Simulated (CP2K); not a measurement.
# SiTe2 (P-3m1) in CP2K: notebook

One crystal, SiTe2, is run at these levels: PBEsol, PBE, LDA; tasks: single point.

Program: CP2K 2026.2. These are calculated values, not measurements. Logs are shortened: lines on timing, memory, paths and dates and some standing lists are left out, and cuts for length are marked.

## Step 1: The crystal as given

Symmetry: P-3m1, No. 164, trigonal system. Conventional cell: a = 3.800 Å, b = 3.800 Å, c = 7.079 Å, α = 90.00°, β = 90.00°, γ = 120.00°. Te (site symmetry 3m) is surrounded by 3 Si at 2.72 Å. Around Si (site symmetry -3m) lie 6 Te at 2.72 Å.

The cell comes from a database or a generator and needn't be the stable form of this composition.

## Step 2: Single point, PBEsol

Input file site2_scf.inp:

```
&GLOBAL
  PROJECT site2_scf
  RUN_TYPE ENERGY_FORCE
  PRINT_LEVEL LOW
&END GLOBAL
&FORCE_EVAL
  METHOD QS
  STRESS_TENSOR ANALYTICAL
  &DFT
    BASIS_SET_FILE_NAME BASIS_MOLOPT_UZH
    POTENTIAL_FILE_NAME POTENTIAL_UZH
    &MGRID
      CUTOFF 450
      REL_CUTOFF 60
      NGRIDS 4
    &END MGRID
    &QS
      METHOD GPW
      EPS_DEFAULT 1.0E-10
    &END QS
    &KPOINTS
      SCHEME MONKHORST-PACK 8 8 4
      GAMMA_CENTERED T
      SYMMETRY T
      SYMMETRY_BACKEND SPGLIB
    &END KPOINTS
    &SCF
      SCF_GUESS ATOMIC
      EPS_SCF 1.0E-6
      MAX_SCF 100
      ADDED_MOS 12
      CHOLESKY OFF
      EPS_EIGVAL 1.0E-7
      &DIAGONALIZATION ON
        ALGORITHM STANDARD
      &END DIAGONALIZATION
      &MIXING ON
        METHOD BROYDEN_MIXING
        ALPHA 0.4
        BETA 1.5
        NBUFFER 8
      &END MIXING
      &SMEAR ON
        METHOD GAUSSIAN
        SIGMA [eV] 0.02
      &END SMEAR
    &END SCF
    &XC
      &XC_FUNCTIONAL
        &GGA_X_PBE_SOL
        &END GGA_X_PBE_SOL
        &GGA_C_PBE_SOL
        &END GGA_C_PBE_SOL
      &END XC_FUNCTIONAL
    &END XC
    &PRINT
      &KPOINTS ON
      &END KPOINTS
      &MULLIKEN ON
      &END MULLIKEN
      &MO ON
        ENERGIES T
        OCCUPATION_NUMBERS T
        &EACH
          QS_SCF 0
        &END EACH
        ADD_LAST NUMERIC
      &END MO
      &E_DENSITY_CUBE ON
        STRIDE 1
      &END E_DENSITY_CUBE
      &V_HARTREE_CUBE ON
        STRIDE 1
      &END V_HARTREE_CUBE
      &ELF_CUBE ON
        STRIDE 1
      &END ELF_CUBE
    &END PRINT
  &END DFT
  &SUBSYS
    &CELL
      A 3.8004703723 0.0000000000 0.0000000000
      B -1.9002351861 3.2913038887 0.0000000000
      C 0.0000000000 0.0000000000 7.0790864000
      PERIODIC XYZ
    &END CELL
    &COORD
      SCALED
      Te  0.6666666667 0.3333333333 0.2265916000
      Te  0.3333333333 0.6666666667 0.7734084000
      Si  0.0000000000 0.0000000000 0.0000000000
    &END COORD
    &KIND Te
      BASIS_SET TZVP-MOLOPT-PBE-GTH-q6
      POTENTIAL GTH-PBE-q6
    &END KIND
    &KIND Si
      BASIS_SET TZVP-MOLOPT-PBE-GTH-q4
      POTENTIAL GTH-PBE-q4
    &END KIND
    &PRINT
      &ATOMIC_COORDINATES ON
      &END ATOMIC_COORDINATES
      &CELL ON
      &END CELL
    &END PRINT
  &END SUBSYS
  &PRINT
    &FORCES ON
    &END FORCES
    &STRESS_TENSOR ON
    &END STRESS_TENSOR
  &END PRINT
&END FORCE_EVAL
```

Potentials or basis: POTENTIAL_UZH Te GTH-PBE-q6, Si GTH-PBE-q4; TZVP-MOLOPT-PBE-GTH basis.

Started as:

```bash
$ OMP_NUM_THREADS=1 cp2k.psmp -i site2_scf.inp -o site2_scf.out
```

site2_scf.out:

```text

 CP2K| version string:                                       CP2K version 2026.2
 CP2K| Input file name                                             site2_scf.inp

 GLOBAL| Force Environment number                                              1
 GLOBAL| Basis set file name                                    BASIS_MOLOPT_UZH
 GLOBAL| Potential file name                                       POTENTIAL_UZH
 GLOBAL| MM Potential file name                                     MM_POTENTIAL
 GLOBAL| Coordinate file name                                      __STD_INPUT__
 GLOBAL| Method name                                                        CP2K
 GLOBAL| Project name                                                  site2_scf
 GLOBAL| Run type                                                   ENERGY_FORCE
 GLOBAL| FFT library                                                       FFTW3
 GLOBAL| Diagonalization library                                       ScaLAPACK
 GLOBAL| Cholesky decomposition library                                ScaLAPACK
 GLOBAL| DGEMM library                                                      BLAS
 GLOBAL| Direct generalized diagonalization requested                          F
 GLOBAL| Matrix multiplication library                                 ScaLAPACK
 GLOBAL| Global print level                                                  LOW
 GLOBAL| Total number of message passing processes                             1
 GLOBAL| Number of threads for this process                                    1
 GLOBAL| CPU model name                                                  UNKNOWN

 CELL| Volume [angstrom^3]:                                            88.548773
 CELL| Vector a [angstrom]:       3.800     0.000     0.000   |a| =     3.800470
 CELL| Vector b [angstrom]:      -1.900     3.291     0.000   |b| =     3.800470
 CELL| Vector c [angstrom]:       0.000     0.000     7.079   |c| =     7.079086
 CELL| Angle (b,c), alpha [degree]:                                    90.000000
 CELL| Angle (a,c), beta  [degree]:                                    90.000000
 CELL| Angle (a,b), gamma [degree]:                                   120.000000
 CELL| Numerically orthorhombic:                                              NO
 CELL| Periodicity                                                           XYZ

 CELL_REF| Volume [angstrom^3]:                                        88.548773
 CELL_REF| Vector a [angstrom     3.800     0.000     0.000   |a| =     3.800470
 CELL_REF| Vector b [angstrom    -1.900     3.291     0.000   |b| =     3.800470
 CELL_REF| Vector c [angstrom     0.000     0.000     7.079   |c| =     7.079086
 CELL_REF| Angle (b,c), alpha [degree]:                                90.000000
 CELL_REF| Angle (a,c), beta  [degree]:                                90.000000
 CELL_REF| Angle (a,b), gamma [degree]:                               120.000000
 CELL_REF| Numerically orthorhombic:                                          NO
 CELL_REF| Periodicity                                                       XYZ

[... 9 lines left out ...]

  Total number of            - Atomic kinds:                                   2
                             - Atoms:                                          3
                             - Shell sets:                                     3
                             - Shells:                                        21
                             - Primitive Cartesian functions:                 12
[... 110 lines left out ...]
    11 Broy./Diag. 0.40E+00    1.0     0.00000140       -20.2154901782  1.42E-07
    12 Broy./Diag. 0.40E+00    1.0     0.00000353       -20.2154757656  1.44E-05
    13 Broy./Diag. 0.40E+00    1.0     0.00000051       -20.2154712438  4.52E-06

  *** SCF run converged in    13 steps ***

  Electronic density on regular grids:        -16.0000000000       -0.0000000000
  Core density on regular grids:               15.9999999959       -0.0000000041
  Total charge density on r-space grids:       -0.0000000041
  Total charge density g-space grids:          -0.0000000041

  Overlap energy of the core charge distribution:               0.00000000003651
  Self energy of the core charge distribution:                -45.58159555195012
  Core Hamiltonian energy:                                      9.25634747906164
  Hartree energy:                                              20.88849269549797
  Exchange-correlation energy:                                 -4.77870829562262
  Smearing free energy correction:                             -0.00000757087479
  Fermi energy:                                                 0.16052007319512

  Total energy:                                               -20.21547124384870
  Total energy (extrapolated to sigma->0):                    -20.21546745841130

 MO| EIGENVALUES AND OCCUPATION NUMBERS FOR K POINT 1
 MO|
 MO|  Index      Eigenvalue [a.u.]        Eigenvalue [eV]             Occupation
 MO|      1              -0.235393              -6.405372               2.000000
 MO|      2              -0.228063              -6.205912               2.000000
 MO|      3              -0.137822              -3.750338               2.000000
 MO|      4              -0.019276              -0.524538               2.000000
 MO|      5              -0.004545              -0.123671               2.000000
 MO|      6               0.020530               0.558654               2.000000
[... 363 lines left out ...]
 MO|     19               0.637939              17.359207               0.000000
 MO|     20               0.672126              18.289477               0.000000
 MO| Sum:                                                              16.000000
 MO| E(Fermi):            0.160520 a.u.          4.367973 eV
 MO| Band gap:            0.072230 a.u.          1.965471 eV

 [... the levels of further k-points ...]

 The electron density is written in Cube    file format to the file:

 site2_scf-ELECTRON_DENSITY-1_0.cube

 !-----------------------------------------------------------------------------!
                     Mulliken Population Analysis

 #  Atom  Element  Kind  Atomic population                           Net charge
       1     Te       1          5.900971                              0.099029
       2     Te       1          5.900971                              0.099029
       3     Si       2          4.198058                             -0.198058
 # Total charge                             16.000000                 -0.000000

 !-----------------------------------------------------------------------------!

               ----- ELF is computed on the real space grid -----

 ELF is written in Cube    file format to the file:

 site2_scf-ELF_S1-1_0.cube

 ENERGY| Total FORCE_EVAL ( QS ) energy [hartree]            -20.215471508232621

 FORCES| Atomic forces [hartree/bohr]
 FORCES|   Atom     x               y               z               |f|
 FORCES|      1 -7.37011088E-09  3.01119415E-09  8.45478506E-03   8.45478506E-03
 FORCES|      2  6.55711478E-09 -8.61950905E-09 -8.45474551E-03   8.45474551E-03
 FORCES|      3  8.70977802E-10  5.44669348E-09 -3.94888529E-08   3.98722281E-08
 FORCES| Sum     5.79817011E-11 -1.61621419E-10  6.44650047E-11
 FORCES| Total atomic force                                       1.83409645E-10

 STRESS| Analytical stress tensor [bar]
 STRESS|                        x                   y                   z
 STRESS|      x       -3.89460962284E+03   1.31112262426E-02  -2.50121665797E-02
 STRESS|      y        1.31112262426E-02  -3.89467105153E+03   5.97071369744E-02
 STRESS|      z       -2.50121665797E-02   5.97071369744E-02   1.46121454399E+04
 STRESS| 1/3 Trace                                             2.27428825519E+03
 STRESS| Determinant                                           2.21640285744E+11

 STRESS| Eigenvectors and eigenvalues of the analytical stress tensor [bar]
 STRESS|                        1                   2                   3
 STRESS| Eigenvalues  -3.89467373314E+03  -3.89460694146E+03   1.46121454402E+04
 STRESS|      x          -0.200363978492      0.979721529885     -0.000001351513
 STRESS|      y           0.979721529880      0.200363978495      0.000003226223
 STRESS|      z          -0.000003431595      0.000000677688      0.999999999994
```

It took 17 s on 1 thread of Arm Neoverse V1, shared host; peak memory 0.34 GiB.

Results:

* Free energy: -550.0910 eV
* Pressure: 0.2 GPa
* Largest force: 0.435 eV/Å
* Band gap on the k mesh: none (metal or under the smearing width)
* Mulliken charges: Te +0.10; Si -0.20 e

Forces in eV/Å, atoms in the order of the input:
```
Te   0.000  0.000  0.435
Te   0.000  0.000 -0.435
Si   0.000  0.000  0.000
```

Caveat: Mulliken charges move with the basis; the potentials were made for another functional, which shifts forces and pressure; this functional lacks dispersion, which binds the layers, so the pressure and a relaxed spacing across them are unreliable; the basis of atomic orbitals isn't converged, which shifts pressures, moduli and gaps.

[end of part 1 of 2]
